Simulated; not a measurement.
These are results of DFT PBE, scalar-relativistic, plane waves, PAW, not measurements. All cells share a 420 eV cutoff and Γ-centred k meshes spaced at most about 0.3 Å⁻¹ (about 0.25 or finer for metals, 2π included). Spin is collinear in cells that carry moments; the others ran without spin or lost their moments.

All energies are static (0 K, no zero-point motion).

Two relaxed structures of Ti3Al:

A. (no moments)

Space group Pm-3n (No. 223). a = 5.119 Å, b = 5.119 Å, c = 5.119 Å, α = 90.00°, β = 90.00°, γ = 90.00°
| atom | site | symmetry | x | y | z |
| --- | --- | --- | --- | --- | --- |
| Ti | 6c | -4m.2 | 0.5000 | 0.2500 | 0.0000 |
| Al | 2a | m-3. | 0.5000 | 0.5000 | 0.5000 |

B. (parallel moments up to 0.5 μB)

Space group Fm-3m (No. 225). a = 6.461 Å, b = 6.461 Å, c = 6.461 Å, α = 90.00°, β = 90.00°, γ = 90.00°
| atom | site | symmetry | x | y | z |
| --- | --- | --- | --- | --- | --- |
| Al | 4b | m-3m | 0.5000 | 0.0000 | 0.0000 |
| Ti | 8c | -43m | 0.2500 | 0.2500 | 0.7500 |
| Ti | 4a | m-3m | 0.0000 | 0.0000 | 0.0000 |

Question: Which form is favoured at zero pressure, and by what margin per atom?

Answer: A is lower, by 59 meV/atom. A has the A15 type, space group Pm-3n (No. 223), 16.8 Å³/atom and no gap on its mesh; B has the BiF3 (D0_3) type, space group Fm-3m (No. 225), 16.9 Å³/atom and no gap. Counting all near atoms (those within 1.25 times the shortest distance at each site; a plus sign parts nearer from farther groups), A has Ti 2+12, Al 12 and B has Ti 8+6, Al 8+6. Their magnetic states differ too. Origin: A, invented; B, reached from a Materials Project cell. The lowest form computed isn't among them: it has the Ni3Sn (D0_19) type, space group P6_3/mmc (No. 194), 16.7 Å³/atom, is reached from a cell as deposited in COD and lies 62 meV/atom below the best shown.

Another magnetic order may lie lower. Cells relaxed within their symmetry can be saddle points. Some structure types and database cells were kept out of the candidates from the start, so a known form may be missing.

The A15 form lies 59 meV/atom below the D0_3 form, but neither is the ground state. That is the D0_19 structure, in line with the known ordered α2 phase of Ti3Al. The volumes are nearly equal, so packing density alone hardly explains the order. Nor does avoidance of Al–Al contacts, since Al has only Ti neighbours in both forms shown. The difference more probably lies in the Ti d states. A15 has chains of close Ti–Ti contacts, which favour d–d bonding, while D0_3 is an ordered bcc arrangement, a lattice that suits the low d filling of group 4 metals poorly at low temperature. The moments in D0_3 suggest a high density of d states at the Fermi level, a common sign of an unfavourable band filling, and spin polarisation doesn't lift this form above its rival in stability. The static order can't be carried over to the hot, disordered bcc solid solution, which gains from both vibrational and configurational entropy.
